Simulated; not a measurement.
# LaSe: single point with PBE

Crystal: LaSe.

```
CELL_PARAMETERS angstrom
0.00000 3.03000 3.03000
3.03000 0.00000 3.03000
3.03000 3.03000 0.00000
ATOMIC_POSITIONS crystal
La 0.00000 0.00000 0.00000
Se 0.50000 0.50000 0.50000
```

* Program: an electronic-structure code
* Task: single point
* Functional: PBE
* Potentials or basis: all-electron LAPW, scalar-relativistic
* Cutoff: 158 eV (chosen from the basis error)
* Basis error allowed: 0.002 eV/atom
* k mesh: 6 × 6 × 6
* Occupations: fermi-dirac, width 0.03 eV
* Spin: no spin polarisation

- Pressure: 1.6 GPa
- Band gap on the k mesh: none (metal or under the smearing width)

Levels at points of the mesh, in eV from the Fermi level:
| k point | band 24 | band 25 | band 26 | band 27 | band 28 | band 29 |
| --- | --- | --- | --- | --- | --- | --- |
| (0.00, 0.00, 0.00) | -3.06 | -3.06 | -3.06 | 0.01 | 0.01 | 0.01 |
| (0.00, 0.00, -0.50) | -5.74 | -4.58 | -4.58 | 0.83 | 1.19 | 1.19 |
| (0.00, -0.50, -0.50) | -3.83 | -3.24 | -3.24 | -1.88 | 1.33 | 1.34 |

Run time: 2.6 s on 2 threads of Arm Neoverse V1, on a shared host, peak memory 0.25 GiB.

Caveat: the k mesh is thin for a metal, which can move the energy by tens of meV per atom. The run has no spin-orbit coupling, so splittings on La are missing.
